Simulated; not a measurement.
Runs of the program on SiO2. The structure is hexagonal, space group P6_322 (No. 182). Conventional cell: a = 5.069 Å, b = 5.069 Å, c = 8.558 Å, α = 90.00°, β = 90.00°, γ = 120.00°. Si (site symmetry 3) is surrounded by 4 O at 1.60 to 1.61 Å. O (site symmetry 2) is surrounded by 2 Si at 1.61 Å. O (site symmetry 32) has 2 Si at 1.60 Å as nearest neighbours. The cell comes from a database or a generator and needn't be the stable form of this composition.

| task | level | cell | k mesh | cutoff (eV) | smearing | level | run kind | gap on the mesh (eV) | pressure (GPa) | relaxed volume (Å³/atom) | largest force (eV/Å) |
| --- | --- | --- | --- | --- | --- | --- | --- | --- | --- | --- | --- |
| relaxation of cell and atoms | PBEsol+D4 | relaxed | 6 × 6 × 3 | 420 | fermi-dirac 0.05 eV | - | - | 5.58 | 0.0 | 15.68 | - |
| band structure | LDA | as given | 6 × 6 × 4 | 420 | fixed | lda | scf | 5.38 | (a) | - | 0.06 |
| relaxation of cell and atoms | PBEsol+D3(BJ)+ATM | relaxed | 6 × 6 × 3 | 420 | fermi-dirac 0.05 eV | - | - | (b) | 0.0 | 15.44 | - |
| relaxation of cell and atoms | r2SCAN | relaxed | 6 × 6 × 3 | 500 | fermi-dirac 0.05 eV | - | - | 6.22 | 0.0 | 15.68 | - |
| band structure | PBE0 | as given | 6 × 6 × 2 | 420 | fixed | pbe0 | scf | 8.11 | - | - | (c) |

Alike in all rows: potentials or basis built-in PAW; no spin polarisation.

**Question.** Estimate the missing entries.

**Answer.** (a) -1.4; (b) 5.59; (c) 0.02.

Caveats: the PAW data sets come from PBE, with cores solved anew for the run's functional, which leaves a small shift of forces and pressure; odd divisions of the mesh miss points on the zone boundary, where band edges often lie, so the gap on the mesh can be too wide (some runs); the plane-wave basis is chosen anew once the cell has moved, so the energies of steps on either side of that aren't comparable (some runs).

A k mesh can miss the band edges.

Not every run made on this cell is shown here.

Time and hardware: 5 timed runs behind this (inputs of 12 atoms) needed 10 to 82 s of wall time each (median 32 s), on 2 to 4 threads of various AMD EPYC, Arm Neoverse and Intel Xeon processors, plus one NVIDIA H100 GPU for 2 of the runs. For example: LDA band structure, 10 s on one NVIDIA H100 GPU, with 2 threads; PBEsol+D4 cell relaxation, 29 s on 4 threads; r2SCAN cell relaxation, 63 s on 4 threads; PBE0 band structure, 82 s on one NVIDIA H100 GPU, with 2 threads. Each time covers all that its run computed. The hosts were shared with other jobs. The program was a development build.
